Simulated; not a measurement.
NbB2:

```
CELL_PARAMETERS angstrom
3.08600 0.00000 0.00000
-1.54300 2.67255 0.00000
0.00000 0.00000 3.30600
ATOMIC_POSITIONS crystal
Nb 0.00000 0.00000 0.00000
B 0.66667 0.33333 0.50000
B 0.33333 0.66667 0.50000
```

Base run:

- Program: an electronic-structure code
- Functional: PBE
- Potentials or basis: built-in PAW
- Cutoff: 420 eV (not typed: the program's choice for these potentials)
- k mesh: 7 × 7 × 6
- Occupations: fermi-dirac, width 0.05 eV
- Spin: spin-orbit coupling, no magnetisation

Its results: band gap on the k mesh none (metal or under the smearing width); pressure 6.5 GPa.

**Question.** The run is repeated on the same cell with these changes: functional from PBE to LDA. What comes out?

**Answer.** Band gap on the k mesh none (metal or under the smearing width); pressure -4.9 GPa.

LDA binds more tightly than PBE, so the same cell stands under less pressure.

Caveats: the PAW data sets come from PBE, with cores solved anew for the run's functional, which leaves a small shift of forces and pressure (some runs).

Wall-clock times with 3 atoms in the input: LDA band structure with spin-orbit coupling, 5.1 s; PBE band structure with spin-orbit coupling, 5.3 s. They ran on 2 threads of Intel Xeon Platinum 8375C (Ice Lake). This isn't a like-for-like benchmark. The hosts were shared, and the program was a development build.
